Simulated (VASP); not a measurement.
SiO2 under changes of volume

One of the cells (13.329 Å³/atom); the others are scaled copies at fixed shape and fractional positions:

```
Si O
1.0
     5.01583    0.00000    0.00000
    -2.50792    4.34384    0.00000
     0.00000    0.00000    5.50600
Si O
3 6
Direct
  0.47576 0.00000 0.33333
  0.00000 0.47576 0.66667
  0.52424 0.52424 0.00000
  0.84252 0.58537 0.87304
  0.74285 0.15748 0.53970
  0.41463 0.25715 0.20637
  0.15748 0.74285 0.46030
  0.58537 0.84252 0.12696
  0.25715 0.41463 0.79363
```

The cell comes from a database or a generator and needn't be the stable form of this composition.

| Item | Value |
| --- | --- |
| Program | VASP 6.6.1 |
| Functional | PBE |
| Potentials or basis | VASP PAW PBE potentials, release 64 (Si, O) |
| Cutoff | 520 eV |
| k mesh | 6 × 6 × 4 |
| Occupations | gaussian, width 0.02 eV |
| Spin | no spin polarisation |

```tsv
volume (Å³/atom)	energy over the lowest point (meV/atom)	pressure (GPa)	gap on the mesh (eV)	largest force (eV/Å)
12.796	14.18	8.2	5.98	0.418
13.063	3.76	4.0	5.84	0.201
13.329	0.00	0.2	5.69	0.004
13.596	2.24	-3.2	5.54	0.183
13.863	?	?	?	?
```

Task: What does the run at 13.863 Å³/atom give?

Result: Energy over the lowest point 9.90 meV/atom; pressure -6.3 GPa; gap on the mesh 5.38 eV; largest force 0.351 eV/Å.

Worked out: A Birch-Murnaghan fit of order 2 (a polynomial in V^(-2/3)) to the other rows has its minimum at 13.36 Å³/atom with B0 = V·E''(V) = 179 GPa at fixed shape and positions, which overstates the stiffness. It gives 9.93 meV/atom at 13.863 Å³/atom, against the run's 9.90, and -dE/dV = -6.1 GPa, against -6.3. A straight line through the other rows of the gap, of slope -7.27 eV per unit of ln V, extrapolates to 5.40 eV, against the run's 5.38.

Energies are extrapolated to zero smearing.

A mesh can miss the band edges.

Timing: 5 timed runs behind this (PBE equation of state; inputs of 9 atoms) needed 57 to 62 s of wall time each (median 58 s), on 4 MPI ranks of Intel Xeon Platinum 8375C (Ice Lake). Launch command: `mpirun -np 4 vasp_std > vasp.out`. The hosts were shared with other jobs.
